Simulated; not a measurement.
# BaTiO3: a point defect seen from the nuclei (Cr on a Ti site), part 3 of 3

How do the nuclei near a point defect see it? The defect is Cr on a Ti site in BaTiO3 (cell charge -1), first unrelaxed. The cell is a supercell built from a deposited structure from the Crystallography Open Database (COD). Planned: a single point, then a relaxation, then a check of ecutwfc.

DFT, PBE, plane-wave PAW, default files, scalar-relativistic, as far as a step names no other. Earlier steps stand in the parts before.

## Step 4: Trying other settings (basis.ecutwfc = 18.4 Ry)

File input.yaml:

```yaml
crystal:
  lattice:
    - [8.012, 0.0, 0.0]
    - [0.0, 8.012, 0.0]
    - [0.0, 0.0, 8.012]
  atoms:
    - { symbol: Ba, position: [0.25, 0.25, 0.25] }
    - { symbol: Ba, position: [0.25, 0.25, 0.75] }
    - { symbol: Ba, position: [0.25, 0.75, 0.25] }
    - { symbol: Ba, position: [0.25, 0.75, 0.75] }
    - { symbol: Ba, position: [0.75, 0.25, 0.25] }
    - { symbol: Ba, position: [0.75, 0.25, 0.75] }
    - { symbol: Ba, position: [0.75, 0.75, 0.25] }
    - { symbol: Ba, position: [0.75, 0.75, 0.75] }
    - { symbol: Cr, position: [0.0, 0.0, 0.0], spin: 3.0 }
    - { symbol: Ti, position: [0.0, 0.0, 0.5] }
    - { symbol: Ti, position: [0.0, 0.5, 0.0] }
    - { symbol: Ti, position: [0.0, 0.5, 0.5] }
    - { symbol: Ti, position: [0.5, 0.0, 0.0] }
    - { symbol: Ti, position: [0.5, 0.0, 0.5] }
    - { symbol: Ti, position: [0.5, 0.5, 0.0] }
    - { symbol: Ti, position: [0.5, 0.5, 0.5] }
    - { symbol: O, position: [0.25, 0.0, 0.0] }
    - { symbol: O, position: [0.25, 0.0, 0.5] }
    - { symbol: O, position: [0.25, 0.5, 0.0] }
    - { symbol: O, position: [0.25, 0.5, 0.5] }
    - { symbol: O, position: [0.75, 0.0, 0.0] }
    - { symbol: O, position: [0.75, 0.0, 0.5] }
    - { symbol: O, position: [0.75, 0.5, 0.0] }
    - { symbol: O, position: [0.75, 0.5, 0.5] }
    - { symbol: O, position: [0.0, 0.25, 0.0] }
    - { symbol: O, position: [0.0, 0.25, 0.5] }
    - { symbol: O, position: [0.0, 0.75, 0.0] }
    - { symbol: O, position: [0.0, 0.75, 0.5] }
    - { symbol: O, position: [0.5, 0.25, 0.0] }
    - { symbol: O, position: [0.5, 0.25, 0.5] }
    - { symbol: O, position: [0.5, 0.75, 0.0] }
    - { symbol: O, position: [0.5, 0.75, 0.5] }
    - { symbol: O, position: [0.0, 0.0, 0.25] }
    - { symbol: O, position: [0.0, 0.0, 0.75] }
    - { symbol: O, position: [0.0, 0.5, 0.25] }
    - { symbol: O, position: [0.0, 0.5, 0.75] }
    - { symbol: O, position: [0.5, 0.0, 0.25] }
    - { symbol: O, position: [0.5, 0.0, 0.75] }
    - { symbol: O, position: [0.5, 0.5, 0.25] }
    - { symbol: O, position: [0.5, 0.5, 0.75] }
magnetization:
  spin_polarized: true
total_charge: -1
kpoints:
  mp_grid: { grid: [3, 3, 3] }
scf:
  occupations: { method: fermi_dirac, width: 0.01 }
hamiltonian:
  xc: pbe
  pseudopotentials: { kind: paw }
output:
  forces: true
  stress: true
  populations: true
  efg:
    quadrupole_moments_barn: { Ba: 0.236, Cr: -0.15, Ti: 0.247, O: -0.02558 }
    contact_densities: true
basis:
  ecutwfc: "18.4 Ry"
```

On the command line:

```console
dft run input.yaml --threads 4 --pin off --max-ram 8192MiB --backend cpu --events-out ev --progress --plain --runs-dir out
```

The log of the run:

```text
Warning: basis.ecutwfc = 250.34475346308957 eV is below the records' recommended 420 eV, and the density's cutoff is lower with it unless basis.ecutrho_ratio is high enough to keep the records' density cutoff: compare with a run at a higher cutoff
Warning: RAYON_NUM_THREADS=4 ignored (pool sized by the plan → 4); use --threads N
Ba: output.efg is read without spin–orbit coupling, which moves field gradients at and beside such atoms by some per cent and up to a factor of two; PAW files take it under magnetization.noncollinear and magnetization.spin_orbit
[... 11 set-up lines as earlier in the session ...]
Crystal: 40 atoms, lattice volume = 514.307 Å³
Basis set: ecut = 250.34475346308957 eV, 4625 PW (Γ), exchange–correlation on 90×90×90 points (8 copies of the dense FFT grid, shifted against one another)
Bands: 203, of which v1, the nominal top of the filled ones, is band 162 counted from 1 (161 counted from 0)
[... 2 set-up lines as earlier in the session ...]
Magnetic group: BNS 221.92 (UNI 1594), of the structure as read, at distance tolerance 8.0e-5 Å
k-points: 4 of 27
[... 10 set-up lines as earlier in the session ...]
Starting moments: Σ|m| = 3 μB on 1 of 40 sites
[... 2 set-up lines as earlier in the session ...]
SCF iter   1: F=—  HF=-82095.997781 eV  |F-HF|=—  |Δ(HF+E_count)|=         —  Δρ=4.86e-2 (↑4.86e-2 ↓4.67e-2)  dr2=3.24e1  dr2_m=2.08e-1  M=2.998 μB ∫|m|=3.266 μB  β_m=0.30  ethr=3.10e-3  ⟨swp⟩=5.6  Hψ=6002  notcnv=0  defer=2
Mixer restart at iter 1: flushing history
preconditioner: auto → Resta (q_TF=auto, 2.525 Å⁻¹)  ε∞=5.9  [insulator: Δε(μ)=0.117 eV  Ē_g=11.584 eV  σ=0.010 eV  W_gap=0.99  n_scr=146 (ndim 8)  ℏωp=25.5 eV  f_vac=0.000  D(μ)=0.19/eV (n_scr^D=0)  ε∞_Penn≈5.9]
spin=Collinear: Resta preconditioning applied to the charge; magnetization (m = ρ↑ − ρ↓) channel mixes plain (no charge-response kernel on spin).
SCF iter   2: F=—  HF=-82089.606251 eV  |F-HF|=—  |Δ(HF+E_count)|=    6.39e0  Δρ=2.81e-2 (↑2.81e-2 ↓2.79e-2)  dr2=1.13e1  dr2_m=1.25e-1  M=3.000 μB ∫|m|=3.231 μB  β_m=0.48  ethr=3.10e-3  ⟨swp⟩=2.2  Hψ=3160  notcnv=0  defer=276
[... 9 lines left out ...]
SCF iter  12: F=—  HF=-82086.732107 eV  |F-HF|=—  |Δ(HF+E_count)|=   1.01e-6  Δρ=1.11e-5 (↑1.05e-5 ↓1.11e-5)  dr2=2.54e-6  dr2_m=2.79e-8  M=3.000 μB ∫|m|=3.243 μB  β_m=0.77  ethr=8.49e-10  ⟨swp⟩=2.0  Hψ=2912  notcnv=0  defer=274
SCF iter  13: F=—  HF=-82086.732107 eV  |F-HF|=—  |Δ(HF+E_count)|=   3.11e-7  Δρ=2.54e-6 (↑2.54e-6 ↓2.40e-6)  dr2=7.80e-8  dr2_m=7.45e-9  M=3.000 μB ∫|m|=3.243 μB  β_m=0.79  ethr=7.86e-10  ⟨swp⟩=2.0  Hψ=2511  notcnv=0  defer=274
SCF iter  14: F=-82086.732107 eV  HF=-82086.732107 eV  |F-HF|=1.08e-8  |Δ(HF+E_count)|=   1.46e-8  Δρ=1.16e-6 (↑9.29e-7 ↓1.16e-6)  dr2=1.95e-8  dr2_m=5.50e-10  M=3.000 μB ∫|m|=3.243 μB  ethr=2.42e-11  ⟨swp⟩=8.6  Hψ=8365  notcnv=0
SCF 1 converged in 14 iterations: F = -82086.732107 eV  dr2 = 1.95e-8
SCF converged after 14 iterations
Magnetization: 3.0000 μB (163.0000 up, 160.0000 down)
Absolute magnetization: 3.2521 μB (∫|ρ↑−ρ↓|, with the PAW one-centre terms)
Spin contamination: 0.0239 ħ² per cell (⟨S²⟩ above its minimum at these occupations)
Per-site moments (μB) at R_I (Å): [(0.0010900098341086297, 1.1684762782412403), (0.0010900098341086162, 1.1684762782412403), (0.0010900098341081388, 1.1684762782412403), (0.0010900098341082253, 1.1684762782412403), (0.0010900098341086147, 1.1684762782412403), (0.001090009834108531, 1.1684762782412403), (0.0010900098341082491, 1.1684762782412403), (0.001090009834108222, 1.1684762782412403), (2.18603859911603, 0.8262375000000001), (0.04591912254361116, 0.8262375000000001), (0.0459191225436112, 0.8262375000000001), (0.0182998175091594, 0.8262375000000001), (0.0459191225436109, 0.8262375000000001), (0.018299817509159242, 0.8262375000000001), (0.018299817509159325, 0.8262375000000001), (0.0007012842278770932, 0.8262375000000001), (0.002199210937818059, 0.8262375000000001), (0.0011366189252150975, 0.8262375000000001), (0.0011366189252154835, 0.8262375000000001), (-0.0007678115839879205, 0.8262375000000001), (0.002199210937818496, 0.8262375000000001), (0.0011366189252152183, 0.8262375000000001), (0.0011366189252154857, 0.8262375000000001), (-0.0007678115839879127, 0.8262375000000001), (0.002199210937818474, 0.8262375000000001), (0.0011366189252153191, 0.8262375000000001), (0.0021992109378185373, 0.8262375000000001), (0.0011366189252152458, 0.8262375000000001), (0.0011366189252153703, 0.8262375000000001), (-0.0007678115839880948, 0.8262375000000001), (0.0011366189252153046, 0.8262375000000001), (-0.0007678115839881395, 0.8262375000000001), (0.0021992109378186553, 0.8262375000000001), (0.002199210937818692, 0.8262375000000001), (0.0011366189252151604, 0.8262375000000001), (0.0011366189252152222, 0.8262375000000001), (0.0011366189252151036, 0.8262375000000001), (0.0011366189252151654, 0.8262375000000001), (-0.0007678115839881089, 0.8262375000000001), (-0.0007678115839879657, 0.8262375000000001)]
Free energy (F): -82086.732107 eV
Harris-Foulkes:  -82086.732107 eV  (|F-HF|=1.08e-8)
Internal energy: -82086.732107 eV  (E = F + TS)
E sigma→0 (E₀):  -82086.732107 eV
Fermi energy:    11.800752 eV
--- Per-component energies (eV) ---
[... 15 lines left out ...]
--- Forces (eV/Å), atoms counted from 1 ---
  atom   1  Ba    -0.27178344    -0.27178344    -0.27178344
  atom   2  Ba    -0.27178344    -0.27178344     0.27178344
  atom   3  Ba    -0.27178344     0.27178344    -0.27178344
  atom   4  Ba    -0.27178344     0.27178344     0.27178344
  atom   5  Ba     0.27178344    -0.27178344    -0.27178344
  atom   6  Ba     0.27178344    -0.27178344     0.27178344
[... 34 lines left out ...]
  max |Σ_I F_I| component: 3.34e-16 eV/Å
--- Stress (GPa, compression-positive) ---
       -5.741073       0.000000      -0.000000
        0.000000      -5.741073       0.000000
       -0.000000       0.000000      -5.741073
  P = ⅓ Tr σ = -5.7411 GPa (-57.411 kbar)
--- PAW observables at the nuclei: V_zz in 10²¹ V/m², potentials from the cell's mean, atoms counted from 1 ---
  atom   1  Ba V_zz =    -0.674207   η = 0.0000   by run symmetry: allowed   C_q = -3.8473 MHz
            electrostatic potential = -9627.999773 V   contact ρ = 2065458.734212 e/Å³   contact ρ_s (e/Å³): all electrons -0.002812, valence -0.001793
  atom   2  Ba V_zz =    -0.674207   η = 0.0000   by run symmetry: allowed   C_q = -3.8473 MHz
            electrostatic potential = -9627.999773 V   contact ρ = 2065458.734212 e/Å³   contact ρ_s (e/Å³): all electrons -0.002812, valence -0.001793
  atom   3  Ba V_zz =    -0.674207   η = 0.0000   by run symmetry: allowed   C_q = -3.8473 MHz
            electrostatic potential = -9627.999773 V   contact ρ = 2065458.734212 e/Å³   contact ρ_s (e/Å³): all electrons -0.002812, valence -0.001793
  atom   4  Ba V_zz =    -0.674207   η = 0.0000   by run symmetry: allowed   C_q = -3.8473 MHz
            electrostatic potential = -9627.999773 V   contact ρ = 2065458.734212 e/Å³   contact ρ_s (e/Å³): all electrons -0.002812, valence -0.001793
  atom   5  Ba V_zz =    -0.674207   η = 0.0000   by run symmetry: allowed   C_q = -3.8473 MHz
            electrostatic potential = -9627.999773 V   contact ρ = 2065458.734212 e/Å³   contact ρ_s (e/Å³): all electrons -0.002812, valence -0.001793
  atom   6  Ba V_zz =    -0.674207   η = 0.0000   by run symmetry: allowed   C_q = -3.8473 MHz
            electrostatic potential = -9627.999773 V   contact ρ = 2065458.734212 e/Å³   contact ρ_s (e/Å³): all electrons -0.002812, valence -0.001793
  atom   7  Ba V_zz =    -0.674207   η = 0.0000   by run symmetry: allowed   C_q = -3.8473 MHz
            electrostatic potential = -9627.999773 V   contact ρ = 2065458.734212 e/Å³   contact ρ_s (e/Å³): all electrons -0.002812, valence -0.001793
  atom   8  Ba V_zz =    -0.674207   η = 0.0000   by run symmetry: allowed   C_q = -3.8473 MHz
            electrostatic potential = -9627.999773 V   contact ρ = 2065458.734212 e/Å³   contact ρ_s (e/Å³): all electrons -0.002812, valence -0.001793
  atom   9  Cr V_zz =    +0.000000   η = 0.0000   by run symmetry: forbidden   C_q = -0.0000 MHz
            electrostatic potential = -2857.851324 V   contact ρ = 76322.442679 e/Å³   contact ρ_s (e/Å³): all electrons -2.342031, valence +1.719938
  atom  10  Ti V_zz =    -0.474812   η = 0.0000   by run symmetry: allowed   C_q = -2.8358 MHz
            electrostatic potential = -2527.916334 V   contact ρ = 56790.694179 e/Å³   contact ρ_s (e/Å³): all electrons -0.162904, valence -0.083350
  atom  11  Ti V_zz =    -0.474812   η = 0.0000   by run symmetry: allowed   C_q = -2.8358 MHz
            electrostatic potential = -2527.916334 V   contact ρ = 56790.694179 e/Å³   contact ρ_s (e/Å³): all electrons -0.162904, valence -0.083350
  atom  12  Ti V_zz =    +0.567294   η = 0.0000   by run symmetry: allowed   C_q = +3.3881 MHz
            electrostatic potential = -2527.707869 V   contact ρ = 56790.992740 e/Å³   contact ρ_s (e/Å³): all electrons -0.022368, valence +0.009028
  atom  13  Ti V_zz =    -0.474812   η = 0.0000   by run symmetry: allowed   C_q = -2.8358 MHz
            electrostatic potential = -2527.916334 V   contact ρ = 56790.694179 e/Å³   contact ρ_s (e/Å³): all electrons -0.162904, valence -0.083350
  atom  14  Ti V_zz =    +0.567294   η = 0.0000   by run symmetry: allowed   C_q = +3.3881 MHz
            electrostatic potential = -2527.707869 V   contact ρ = 56790.992740 e/Å³   contact ρ_s (e/Å³): all electrons -0.022368, valence +0.009028
  atom  15  Ti V_zz =    +0.567294   η = 0.0000   by run symmetry: allowed   C_q = +3.3881 MHz
            electrostatic potential = -2527.707869 V   contact ρ = 56790.992740 e/Å³   contact ρ_s (e/Å³): all electrons -0.022368, valence +0.009028
  atom  16  Ti V_zz =    -0.000000   η = 0.0000   by run symmetry: forbidden   C_q = -0.0000 MHz
            electrostatic potential = -2527.557382 V   contact ρ = 56791.106862 e/Å³   contact ρ_s (e/Å³): all electrons -0.002599, valence -0.001171
  atom  17  O  V_zz =    +4.074731   η = 0.0000   by run symmetry: allowed   C_q = -2.5203 MHz
            electrostatic potential = -625.360834 V   contact ρ = 2158.123493 e/Å³   contact ρ_s (e/Å³): all electrons -0.064873, valence -0.060422
  atom  18  O  V_zz =    +2.161252   η = 0.3340   by run symmetry: allowed   C_q = -1.3368 MHz
            electrostatic potential = -625.120045 V   contact ρ = 2158.118538 e/Å³   contact ρ_s (e/Å³): all electrons +0.003094, valence +0.004229
  atom  19  O  V_zz =    +2.161252   η = 0.3340   by run symmetry: allowed   C_q = -1.3368 MHz
            electrostatic potential = -625.120045 V   contact ρ = 2158.118538 e/Å³   contact ρ_s (e/Å³): all electrons +0.003094, valence +0.004229
  atom  20  O  V_zz =    +2.272054   η = 0.0000   by run symmetry: allowed   C_q = -1.4053 MHz
            electrostatic potential = -624.972235 V   contact ρ = 2158.142092 e/Å³   contact ρ_s (e/Å³): all electrons -0.000217, valence -0.001324
  atom  21  O  V_zz =    +4.074731   η = 0.0000   by run symmetry: allowed   C_q = -2.5203 MHz
            electrostatic potential = -625.360834 V   contact ρ = 2158.123493 e/Å³   contact ρ_s (e/Å³): all electrons -0.064873, valence -0.060422
  atom  22  O  V_zz =    +2.161252   η = 0.3340   by run symmetry: allowed   C_q = -1.3368 MHz
            electrostatic potential = -625.120045 V   contact ρ = 2158.118538 e/Å³   contact ρ_s (e/Å³): all electrons +0.003094, valence +0.004229
  atom  23  O  V_zz =    +2.161252   η = 0.3340   by run symmetry: allowed   C_q = -1.3368 MHz
            electrostatic potential = -625.120045 V   contact ρ = 2158.118538 e/Å³   contact ρ_s (e/Å³): all electrons +0.003094, valence +0.004229
  atom  24  O  V_zz =    +2.272054   η = 0.0000   by run symmetry: allowed   C_q = -1.4053 MHz
            electrostatic potential = -624.972235 V   contact ρ = 2158.142092 e/Å³   contact ρ_s (e/Å³): all electrons -0.000217, valence -0.001324
  atom  25  O  V_zz =    +4.074731   η = 0.0000   by run symmetry: allowed   C_q = -2.5203 MHz
            electrostatic potential = -625.360834 V   contact ρ = 2158.123493 e/Å³   contact ρ_s (e/Å³): all electrons -0.064873, valence -0.060422
  atom  26  O  V_zz =    +2.161252   η = 0.3340   by run symmetry: allowed   C_q = -1.3368 MHz
            electrostatic potential = -625.120045 V   contact ρ = 2158.118538 e/Å³   contact ρ_s (e/Å³): all electrons +0.003094, valence +0.004229
  atom  27  O  V_zz =    +4.074731   η = 0.0000   by run symmetry: allowed   C_q = -2.5203 MHz
            electrostatic potential = -625.360834 V   contact ρ = 2158.123493 e/Å³   contact ρ_s (e/Å³): all electrons -0.064873, valence -0.060422
  atom  28  O  V_zz =    +2.161252   η = 0.3340   by run symmetry: allowed   C_q = -1.3368 MHz
            electrostatic potential = -625.120045 V   contact ρ = 2158.118538 e/Å³   contact ρ_s (e/Å³): all electrons +0.003094, valence +0.004229
  atom  29  O  V_zz =    +2.161252   η = 0.3340   by run symmetry: allowed   C_q = -1.3368 MHz
            electrostatic potential = -625.120045 V   contact ρ = 2158.118538 e/Å³   contact ρ_s (e/Å³): all electrons +0.003094, valence +0.004229
  atom  30  O  V_zz =    +2.272054   η = 0.0000   by run symmetry: allowed   C_q = -1.4053 MHz
            electrostatic potential = -624.972235 V   contact ρ = 2158.142092 e/Å³   contact ρ_s (e/Å³): all electrons -0.000217, valence -0.001324
  atom  31  O  V_zz =    +2.161252   η = 0.3340   by run symmetry: allowed   C_q = -1.3368 MHz
            electrostatic potential = -625.120045 V   contact ρ = 2158.118538 e/Å³   contact ρ_s (e/Å³): all electrons +0.003094, valence +0.004229
  atom  32  O  V_zz =    +2.272054   η = 0.0000   by run symmetry: allowed   C_q = -1.4053 MHz
            electrostatic potential = -624.972235 V   contact ρ = 2158.142092 e/Å³   contact ρ_s (e/Å³): all electrons -0.000217, valence -0.001324
  atom  33  O  V_zz =    +4.074731   η = 0.0000   by run symmetry: allowed   C_q = -2.5203 MHz
            electrostatic potential = -625.360834 V   contact ρ = 2158.123493 e/Å³   contact ρ_s (e/Å³): all electrons -0.064873, valence -0.060422
  atom  34  O  V_zz =    +4.074731   η = 0.0000   by run symmetry: allowed   C_q = -2.5203 MHz
            electrostatic potential = -625.360834 V   contact ρ = 2158.123493 e/Å³   contact ρ_s (e/Å³): all electrons -0.064873, valence -0.060422
  atom  35  O  V_zz =    +2.161252   η = 0.3340   by run symmetry: allowed   C_q = -1.3368 MHz
            electrostatic potential = -625.120045 V   contact ρ = 2158.118538 e/Å³   contact ρ_s (e/Å³): all electrons +0.003094, valence +0.004229
  atom  36  O  V_zz =    +2.161252   η = 0.3340   by run symmetry: allowed   C_q = -1.3368 MHz
            electrostatic potential = -625.120045 V   contact ρ = 2158.118538 e/Å³   contact ρ_s (e/Å³): all electrons +0.003094, valence +0.004229
  atom  37  O  V_zz =    +2.161252   η = 0.3340   by run symmetry: allowed   C_q = -1.3368 MHz
            electrostatic potential = -625.120045 V   contact ρ = 2158.118538 e/Å³   contact ρ_s (e/Å³): all electrons +0.003094, valence +0.004229
  atom  38  O  V_zz =    +2.161252   η = 0.3340   by run symmetry: allowed   C_q = -1.3368 MHz
            electrostatic potential = -625.120045 V   contact ρ = 2158.118538 e/Å³   contact ρ_s (e/Å³): all electrons +0.003094, valence +0.004229
  atom  39  O  V_zz =    +2.272054   η = 0.0000   by run symmetry: allowed   C_q = -1.4053 MHz
            electrostatic potential = -624.972235 V   contact ρ = 2158.142092 e/Å³   contact ρ_s (e/Å³): all electrons -0.000217, valence -0.001324
  atom  40  O  V_zz =    +2.272054   η = 0.0000   by run symmetry: allowed   C_q = -1.4053 MHz
            electrostatic potential = -624.972235 V   contact ρ = 2158.142092 e/Å³   contact ρ_s (e/Å³): all electrons -0.000217, valence -0.001324
--- Band table (eV; the first three rows and the last of 8) ---
[... 4 lines left out ...]
--- Löwdin populations: 40 sites ---
  site symbol       q [e]    m [muB]
[... 40 lines left out ...]
  spilling = 0.008207 (of n_electrons = 323.000000)
```

Run time: 26 s. Hardware: 4 threads of Arm Neoverse V1, shared host; peak memory 1.5 GiB.

At the end: gap on the mesh 0.36 eV, largest force 0.616 eV/Å, pressure -5.7 GPa, net moment 3.00 μB.

Beside the values of step 2 (V_zz in 10²¹ V/m²):

| site | atoms | V_zz, PBE | V_zz, ecutwfc 18.4 Ry | η, PBE | η, ecutwfc 18.4 Ry | m, PBE (μB) | m, ecutwfc 18.4 Ry (μB) |
| --- | --- | --- | --- | --- | --- | --- | --- |
| Cr | 9 | 0.00 | 0.00 | – | – | 2.18 | 2.19 |
| O17 | 17, 21, 25, … | 4.60 | 4.07 | 0.00 | 0.00 | 0.00 | 0.00 |
| Ba | 1, 2, 3, … | -0.65 | -0.67 | 0.00 | 0.00 | 0.00 | 0.00 |
| Ti10 | 10, 11, 13 | -0.62 | -0.47 | 0.00 | 0.00 | 0.05 | 0.05 |
| O18 | 18, 19, 22, … | 2.52 | 2.16 | 0.32 | 0.33 | 0.00 | 0.00 |
| Ti12 | 12, 14, 15 | 0.62 | 0.57 | 0.00 | 0.00 | 0.02 | 0.02 |
| O20 | 20, 24, 30, … | 2.65 | 2.27 | 0.00 | 0.00 | 0.00 | 0.00 |
| Ti16 | 16 | 0.00 | 0.00 | – | – | 0.00 | 0.00 |

The sizes of the gradients above 0.15 moved by 13 % in the median, 23 % at the site that moves most (small gradients counted from 0.15; Ti10, -0.62 to -0.47). The free energy moved by +1311.9 meV/atom. These settings are under the usual standard, and the error shows.

## Step 5: Summary of results

The summary covers parts 1 to 3.

| quantity | value |
| --- | --- |
| state (step 3) | gap on the mesh 0.75 eV, largest force 0.001 eV/Å, pressure -0.8 GPa, net moment 3.00 μB |
| V_zz by site, step 3 (10²¹ V/m²) | Cr 0.00, O17 4.69, Ba -0.29, Ti10 -1.79, O18 2.55, Ti12 0.79, O20 2.57, Ti16 0.00 |
| largest C_Q in size, step 3 | 10.7 MHz, ⁴⁹Ti at Ti10 |
| step 3 (ions relaxed) against step 2 | 15 % in the median, over a factor of two at the site that moves most (small gradients counted from 0.15; Ti10, -0.62 to -1.79) |
| step 4 (basis.ecutwfc = 18.4 Ry) against step 2, before relaxation | 13 % in the median, 23 % at the site that moves most (small gradients counted from 0.15; Ti10, -0.62 to -0.47); coarse settings |

**Reading.** The largest gradient sits at O17 (1 Ti at 1.98 Å, 1 Cr at 2.03 Å, angle 180°; also 4 Ba at 2.81 Å). The cell carries 3 unpaired electrons. The relaxation kept the symmetry Pm-3m, so a distorted place of lower energy may have been missed. Moves of at most 0.03 Å on relaxation changed gradients by over a factor of two at the worst site (15 % in the median) (gradients over 0.15 counted), so small moves matter. The defect repeats with the cell of 40 atoms, so it feels its images: sites between two images don't show the values beside a lone defect, and zeros or small values of η there can come from the images' arrangement. O carries a gradient in the pure host already, so the values there aren't the defect's effect alone. The relaxation keeps the site symmetry m-3m of the start, so the impurity can't leave its site; a start off the site could end lower. This high-symmetry form of BaTiO3 is unstable when cold, to polar off-centring of Ti. The symmetry of the cell holds that distortion back, wholly or in part, and it would change the gradients strongly. A uniform background compensates the cell's charge. With a gap of 0.8 eV on this mesh, small gradients can still move by 0.1 × 10²¹ V/m² or more as the k-mesh gets denser. The gap, too, lacks spin–orbit coupling.

These are semilocal Kohn-Sham gaps, which aren't the measured quantity. Such gaps usually fall short of the measured ones.
